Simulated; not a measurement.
The system is AlNi3C.

```
CELL_PARAMETERS angstrom
3.76114 0.00000 0.00000
0.00000 3.76114 0.00000
0.00000 0.00000 3.76114
ATOMIC_POSITIONS crystal
Ni 0.00000 0.00000 0.50000
Ni 0.00000 0.50000 0.00000
Ni 0.50000 0.00000 0.00000
Al 0.50000 0.50000 0.50000
C 0.00000 0.00000 0.00000
```

The cell comes from a database or a generator and needn't be the stable form of this composition.

* Program: an electronic-structure code
* Task: single point
* Functional: PBE
* Potentials or basis: built-in PAW
* Cutoff: 420 eV (not typed: the program's choice for these potentials)
* k mesh: 7 × 7 × 7
* Occupations: fermi-dirac, width 0.05 eV
* Spin: collinear spin, ferromagnetic start
* Starting moments: [1.0, 1.0, 1.0, 0.0, 0.0] μB

On this cell: pressure 1.7 GPa; largest force zero by symmetry; net moment 0.00 μB per cell; band gap on the k mesh none (metal or under the smearing width).

The same run follows on a disturbed copy (atoms moved at random, drawn with an rms of 0.05 Å):

```
Ni Al C
1.0
     3.76114    0.00000    0.00000
     0.00000    3.76114    0.00000
     0.00000    0.00000    3.76114
Ni Al C
3 1 1
Direct
  0.00754 0.99619 0.50765
  0.99485 0.49656 0.00749
  0.50367 0.00899 0.01192
  0.49822 0.49699 0.49429
  0.99361 0.99219 0.00112
```

Q: What does the disturbed cell give?

A: The energy (extrapolated to zero smearing) moves by +5.5 meV/atom; pressure 2.0 GPa; largest force 0.668 eV/Å; net moment 0.00 μB per cell; band gap on the k mesh none (metal or under the smearing width).

Forces in eV/Å, atoms in the order of the input:
```
Ni  -0.044 -0.025 -0.326
Ni   0.071 -0.121 -0.086
Ni  -0.594 -0.140 -0.126
Al   0.024  0.054  0.226
C    0.543  0.232  0.312
```

Stress tensor (GPa, compression positive):
```
 2.15  0.02 -0.17
 0.02  2.02  0.07
-0.17  0.07  1.95
```

Caveats: the starting moments weren't kept.

Of two timed runs behind this (PBE single point; inputs of 5 atoms), the shorter took 9.2 s of wall time and the longer 1.8 min, on 2 threads of Intel Xeon at 2.5 GHz (Skylake/Cascade Lake). Launch command: `dft run input.yaml --threads 2 --pin off --max-ram 5120MiB --backend cpu --events-out ev --progress --plain --runs-dir out`. The hosts were shared with other jobs. The program was a development build.
